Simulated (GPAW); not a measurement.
Runs of GPAW 26.7.0 on GaAs. It takes space group P6_3mc (No. 186, hexagonal). Conventional cell: a = 3.994 Å, b = 3.994 Å, c = 6.586 Å, α = 90.00°, β = 90.00°, γ = 120.00°. As (site symmetry 3m) is surrounded by 4 Ga at 2.45 to 2.46 Å. Ga (site symmetry 3m) has 4 As at 2.45 to 2.46 Å as nearest neighbours. Measurements of this composition are mostly on another form, of space group No. 216.

```tsv
task	level	spin	cell	k mesh	cutoff (eV)	maxiter	band path	band points	spin axis theta (degrees)	spin axis phi (degrees)	other keys	mesh quality	gap on the mesh (eV)	largest force (eV/Å)
band structure	optPBE-vdW	SOC, no magnetisation	as given	6 × 6 × 3	600	150	GMKGALHA,LM,KH	100	0	0	-	not flagged	(b)	0.04
single point	HSE06	off	as given	3 × 3 × 2	450	60	-	-	-	-	-	coarse	1.36	0.05
relaxation of cell and atoms	TASK	off	relaxed	6 × 6 × 3	600	150	-	-	-	-	-	not flagged	1.15	-
single point	PBE0	off	as given	3 × 3 × 2	450	60	-	-	-	-	-	coarse	2.12	0.04
hybrid scf	r2SCANh+D3(BJ)	off	as given	4 × 4 × 2	450	80	-	-	-	-	several, not listed	coarse	(a)	-
```

Alike in all rows: potentials or basis GPAW PAW data sets (gpaw-data 1.2.1), pw; smearing fermi-dirac 0.05 eV.

Fill in the values left out.

(a) 1.51; (b) 0.42.

Caveats: some runs use coarse meshes; the PAW data sets were made with another functional, which shifts forces and pressure a little; exact exchange converges slowly with the k mesh, and this mesh is small (some runs); spin-orbit coupling was added after a scalar SCF, so levels and gaps hold it while energy, forces, pressure and moments don't (some runs); this program's spin-orbit splittings come out too wide for heavy elements (some runs); the real-space grid changes only in steps as the cell moves (some runs); the scaled meta-GGA exchange is a class typed in the script (some runs).

A k mesh can miss the band edges, and rows without SOC leave out spin-orbit coupling on As, Ga.

Runs at the PBE level aren't shown here.

Run times: 5 timed runs behind this (inputs of 4 atoms) needed 97 s to 17 min of wall time each (median 2.1 min), on 1 to 4 threads or MPI ranks of Arm Neoverse V1 or Arm Neoverse V2. For example: optPBE-vdW band structure, 97 s on one thread; HSE06 single point, 1.9 min on 4 MPI ranks; PBE0 single point, 2.1 min on 4 MPI ranks; TASK cell relaxation, 9.3 min on one thread. This isn't a like-for-like benchmark. The hosts were shared with other jobs.
